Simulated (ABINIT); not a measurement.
Here is an ABINIT 10.8.3 (patched build) calculation.

run.abi

```
# Datasets: one volume each
ndtset 7
scalecart1 3*0.9795861087
scalecart2 3*0.9864848297
scalecart3 3*0.9932883884
scalecart4 3*1.0000000000
scalecart5 3*1.0066227096
scalecart6 3*1.0131594038
scalecart7 3*1.0196128224

# Pseudopotentials
pp_dirpath "./"
pseudos "Ba.GGA_PBE-JTH.xml, Fe.GGA_PBE-JTH.xml, O.GGA_PBE-JTH.xml"

# Structure
acell 3*1.0 Angstrom
rprim
     4.0200000000     0.0000000000     0.0000000000
     0.0000000000     4.0200000000     0.0000000000
     0.0000000000     0.0000000000     4.0200000000
ntypat 3
znucl 56 26 8
natom 5
typat 1 2 3 3 3
xred
     0.0000000000     0.0000000000     0.0000000000
     0.5000000000     0.5000000000     0.5000000000
     0.5000000000     0.0000000000     0.5000000000
     0.0000000000     0.5000000000     0.5000000000
     0.5000000000     0.5000000000     0.0000000000

# Plane-wave basis
ecut 26.0
pawecutdg 48.0
pawxcdev 0

# k points
kptopt 1
ngkpt 5 5 5
nshiftk 1
shiftk 0.0 0.0 0.0

# Exchange and correlation
ixc -116133

# Bands and occupations
nband 28
occopt 3
tsmear 0.05 eV

# Spin
nsppol 2
spinat
     0.0000000000     0.0000000000     0.0000000000
     0.0000000000     0.0000000000     3.0000000000
     0.0000000000     0.0000000000     0.0000000000
     0.0000000000     0.0000000000     0.0000000000
     0.0000000000     0.0000000000     0.0000000000

# SCF cycle
nstep 100
tolvrs 1.0e-9

# Output
iomode 3
prtwf 0
prtden 0
prteig 0
prtebands 0
enunit 2
prtvol 2
```

Potentials or basis: JTH PAW PBE v2.0.

The run is started by

```bash
$ mpirun --bind-to none -np 4 abinit run.abi > log 2>&1
```

Q: What does it give for the bulk modulus?

A: 160 GPa (rough).

Q: Predict the equilibrium volume.

A: 11.93 Å³/atom (rough: see the caveat).

Energy against volume, from the lowest point:
```tsv
volume (Å³/atom)	energy (meV/atom)
12.213	0.00
12.473	8.16
12.733	20.72
12.993	37.25
13.253	57.29
13.513	80.23
13.773	106.16
```

Caveat: this set's barium file shifts pressures by 1.5 GPa and gaps by 0.1 eV against other sets; pressures at fixed basis lie under the slope of the energies; the minimum lies near or beyond the end of the volumes run; the PAW data sets were made with another functional, which shifts forces and pressure a little. The run has no spin-orbit coupling, so splittings on Ba are missing.

Run time: a run of the PBEsol equation of state behind this (5 atoms in its input) took 4.1 min on 4 MPI ranks of AMD EPYC 9R45 (Zen 5). The host was shared, so the time is rough.
